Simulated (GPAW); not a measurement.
**Au: relaxation of cell and atoms with BLYP+D4**

The system is Au.

```
Au
1.0
     0.00000    2.03500    2.03500
     2.03500    0.00000    2.03500
     2.03500    2.03500    0.00000
Au
1
Direct
  0.00000 0.00000 0.00000
```

```
Program             : GPAW 26.7.0
Task                : relaxation of cell and atoms
Functional          : BLYP
Dispersion          : D4
Potentials or basis : PAW data sets generated in the run's folder for this functional
Cutoff              : 600 eV
Basis               : pw
k mesh              : 11 × 11 × 11
Occupations         : fermi-dirac, width 0.05 eV
Spin                : no spin polarisation
Eigensolver         : davidson
Maxiter             : 150
Optimizer           : FIRE
Fmax                : 0.02 eV/Å
Max steps           : 60
Convergence         : density=1e-05 forces=0.0001
```

| Quantity | Value |
| --- | --- |
| Relaxed volume | 18.16 Å³/atom |
| Relaxed cell | a = 2.950 Å, b = 2.950 Å, c = 2.950 Å, α = 60.00°, β = 60.00°, γ = 60.00° |
| Space group after relaxing (to 0.05 Å) | Fm-3m (No. 225) |
| Energy gained by relaxing | 48.9 meV/atom |
| Ionic steps | 7 |
| Pressure after relaxing | -0.1 GPa |
| Band gap on the k mesh | none (metal or under the smearing width) |
| Dispersion energy per atom | -1.227 eV |

The path:
| step | energy change (eV) | largest force (eV/Å) | pressure (GPa) | volume (Å³) |
| --- | --- | --- | --- | --- |
| 1 | 0.0000 | 0.0000 | 13.09 | 16.85 |
| 2 | -0.0399 | 0.0000 | 5.08 | 17.57 |
| 3 | -0.0438 | 0.0000 | -3.39 | 18.62 |
| 4 | -0.0449 | 0.0000 | -3.03 | 18.56 |
| 5 | -0.0466 | 0.0000 | -2.32 | 18.46 |
| 6 | -0.0482 | 0.0000 | -1.32 | 18.32 |
| 7 | -0.0489 | 0.0000 | -0.12 | 18.16 |

Final structure:
```cif
data_structure
_symmetry_space_group_name_H-M 'P 1'
_symmetry_Int_Tables_number 1
_cell_length_a 2.9503
_cell_length_b 2.9503
_cell_length_c 2.9503
_cell_angle_alpha 60.000
_cell_angle_beta 60.000
_cell_angle_gamma 60.000
_cell_volume 18.16
loop_
_atom_site_label
_atom_site_type_symbol
_atom_site_fract_x
_atom_site_fract_y
_atom_site_fract_z
_atom_site_occupancy
Au1 Au 0.00000 0.00000 0.00000 1
```

Levels at points of the mesh, in eV from the Fermi level:
```
           k point  band 4  band 5  band 6  band 7  band 8  band 9
(0.00, 0.00, 0.00)   -4.58   -3.23   -3.23   16.08   19.15   19.15
```

It took 57 s on 1 thread of Arm Neoverse V2, on a shared host, peak memory 0.19 GiB.

Caveat: with this Au data set, volumes or pressures lay over 1.5 % or 2 GPa off other programs in two to four cells of ten; the real-space grid changes only in steps as the cell moves; pairwise dispersion overbinds metals, which lowers pressure and volume. Spin-orbit coupling is left out, which matters for the levels of Au.
